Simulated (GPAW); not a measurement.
Runs of GPAW 26.7.0 on ZnO (zincite). The structure is hexagonal, space group P6_3mc (No. 186). Conventional cell: a = 3.249 Å, b = 3.249 Å, c = 5.206 Å, α = 90.00°, β = 90.00°, γ = 120.00°. Zn (site symmetry 3m) is surrounded by 4 O at 1.97 to 1.98 Å. Around O (site symmetry 3m) lie 4 Zn at 1.97 to 1.98 Å. 

```tsv
task	level	potentials or basis	cell	eigensolver	band path	band points	optimizer	fmax	gap on the mesh (eV)	pressure (GPa)	relaxed volume (Å³/atom)	largest force (eV/Å)
band structure	BLYP	PAW data sets generated in the run's folder for this functional, pw	as given	davidson	GMKGALHA,LM,KH	80	-	-	0.94	7.3	-	(c)
single point	TB-mBJ	GPAW PAW data sets for LDA (gpaw-data 1.2.1), pw	as given	-	-	-	-	-	(b)	-	-	-
band structure	TPSS	GPAW PAW data sets (gpaw-data 1.2.1), pw	as given	davidson	GMKGALHA,LM,KH	60	-	-	0.70	3.9	-	0.08
relaxation of cell and atoms	BP86	PAW data sets generated in the run's folder for this functional, pw	relaxed	-	-	-	LBFGS	0.02 eV/Å	(a)	-0.1	12.22	0.01
band structure	revPBE	the program's PAW data sets (release 1.2.1) made for this functional, pw	as given	-	GMKGALHA,LM,KH	80	-	-	0.87	9.1	-	0.08
relaxation of cell and atoms	SOGGA	PAW data sets generated in the run's folder for this functional, pw	relaxed	-	-	-	BFGS	0.01 eV/Å	0.69	0.0	11.74	-
band structure	r2SCAN	GPAW PAW data sets (gpaw-data 1.2.1), pw	as given	-	GMKGALHA,LM,KH	80	-	-	1.24	-1.7	-	0.07
relaxation of cell and atoms	revPBE+D3	the program's PAW data sets (release 1.2.1) made for this functional, pw	relaxed to 20 GPa	-	-	-	FIRE	0.02 eV/Å	0.96	19.9	-	0.01
relaxation of cell and atoms	r4SCAN	GPAW PAW data sets (gpaw-data 1.2.1), pw	relaxed	-	-	-	LBFGS	0.02 eV/Å	1.22	0.0	11.72	0.01
band structure	LDA	the program's PAW data sets (release 1.2.1) made for this functional, pw	as given	-	GMKGALHA,LM,KH	60	-	-	0.73	-8.3	-	0.05
relaxation of cell and atoms	rSCAN+D3(BJ)	GPAW PAW data sets (gpaw-data 1.2.1), pw	relaxed to 20 GPa	-	-	-	LBFGS	0.01 eV/Å	1.44	20.0	-	-
```

Alike in all rows: no spin polarisation; k mesh 6 × 6 × 3; cutoff (eV) 800; smearing fermi-dirac 0.05 eV; the mesh is coarse, so values aren't converged.

Problem. Fill in the values left out.

Solution. (a) 0.76; (b) 2.54; (c) 0.06.

Caveats: the PAW data sets were made with another functional, which shifts forces and pressure a little (some runs); the real-space grid changes only in steps as the cell moves (some runs); a model potential gives levels but no total energy (some runs).

Runs at the PBE level aren't shown here.

Timing: 11 timed runs behind this (inputs of 4 atoms) needed 65 s to 31 min of wall time each (median 3.2 min), on one thread of various Intel Xeon processors. For example: LDA band structure, 65 s; BLYP band structure, 1.8 min; SOGGA cell relaxation, 2.4 min; r2SCAN band structure, 4.2 min; revPBE+D3 cell relaxation, 5.9 min; r4SCAN cell relaxation, 31 min. This isn't a like-for-like benchmark. The hosts were shared, so the times are rough.
